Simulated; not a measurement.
## SrCd under strain

Theory: DFT PBE, scalar-relativistic, plane waves, PAW. Settings: 420 eV cutoff, 10×10×10 k-mesh, Gaussian smearing of 0.10 eV, no spin polarisation.

The relaxed crystal:

```yaml
crystal:
  lattice:
    - [4.07215, 0.00000, 0.00000]
    - [0.00000, 4.07215, 0.00000]
    - [0.00000, 0.00000, 4.07215]
  atoms:
    - { symbol: Sr, position: [0.50000, 0.50000, 0.50000] }
    - { symbol: Cd, position: [0.00000, 0.00000, 0.00000] }
```

Deformation: uniaxial strain along a, with the lengths of b and c and the atoms relaxed and the angles held, all within the symmetry that the strain leaves. Energies are extrapolated to zero smearing.

| strain (%) | ΔE (meV/atom) | a (Å) | b (Å) | c (Å) |
| --- | --- | --- | --- | --- |
| -6.0 | 14.0 | 3.828 | 4.142 | 4.142 |
| -4.0 | 6.2 | 3.909 | 4.116 | 4.116 |
| -2.0 | 1.5 | 3.991 | 4.095 | 4.095 |
| +0.0 | 0.0 | 4.072 | 4.072 | 4.072 |
| +2.0 | 1.5 | 4.154 | 4.052 | 4.052 |
| +4.0 | 5.8 | 4.235 | 4.031 | 4.031 |
| +6.0 | 12.2 | 4.316 | 4.011 | 4.011 |

Q: What stiffness (1/V) d²E/dε² at zero strain does a cubic fit over all points give?

A: A cubic fit gives (1/V) d²E/dε² = 34 GPa at zero strain (Young's modulus along this axis, angles held).

Q: How does the free axis b answer a small strain?

A: Between the innermost points its strain is -0.26 times the applied one.

Wall times with 2 atoms in the input, where recorded: PBE single point, 2.7 s; PBE cell relaxation (6 runs), 19 to 32 s each. They ran on one thread (processor not recorded). This isn't a like-for-like benchmark. The program was a development build.
